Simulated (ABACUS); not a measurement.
The system is CrBr2.

```
CELL_PARAMETERS angstrom
3.74467 -1.83106 0.00000
3.74467 1.83106 0.00000
-0.72685 0.00000 6.46595
ATOMIC_POSITIONS crystal
Br 0.35423 0.35423 0.76677
Br 0.64577 0.64577 0.23323
Cr 0.00000 0.00000 0.00000
```

The cell is a database's computed one.

* Program: ABACUS 3.10.1
* Task: single point
* Functional: PBE
* Potentials or basis: PseudoDojo NC SR 0.4.1 PBE standard
* Cutoff: 1293 eV
* Density cutoff: 5170 eV
* Basis: plane waves
* k mesh: 8 × 8 × 4
* Occupations: fermi-dirac, width 0.05 eV
* Spin: collinear spin, ferromagnetic start
* Starting moments: [0.0, 0.0, 3.0] μB

On this cell: pressure -0.1 GPa; largest force 0.115 eV/Å; net moment 4.00 μB per cell; band gap on the k mesh 0.52 eV, indirect (least direct gap 0.71 eV).

The same run follows on a disturbed copy (atoms moved at random, drawn with an rms of 0.05 Å):

```
CELL_PARAMETERS angstrom
3.74467 -1.83106 0.00000
3.74467 1.83106 0.00000
-0.72685 0.00000 6.46595
ATOMIC_POSITIONS crystal
Br 0.34739 0.34846 0.76629
Br 0.66592 0.64350 0.23111
Cr 0.00809 0.98737 0.99703
```

Q: What does the disturbed cell give?

A: The energy moves by +4.4 meV/atom; pressure -0.5 GPa; largest force 0.337 eV/Å; net moment 4.00 μB per cell; band gap on the k mesh 0.46 eV, indirect (least direct gap 0.61 eV).

Forces in eV/Å, atoms in the order of the input:
```
Br   0.077 -0.160  0.115
Br  -0.179  0.019 -0.285
Cr   0.102  0.141  0.170
```

Stress tensor (GPa, compression positive):
```
-0.39  0.23 -0.65
 0.23 -0.68  0.46
-0.65  0.46 -0.53
```

Caveats: this functional lacks dispersion, which binds the layers, so the pressure and a relaxed spacing across them are unreliable (some runs).

A k mesh can miss the band edges.

Cost: of two timed runs behind this (PBE single point; inputs of 3 atoms), the shorter needed 5 min of wall time and the longer 7.7 min, on 4 MPI ranks of Intel Xeon Platinum 8259CL (Skylake/Cascade Lake). Launch command: `OMP_NUM_THREADS=1 mpirun -np 4 abacus > log`. The hosts were shared, so the times are rough.
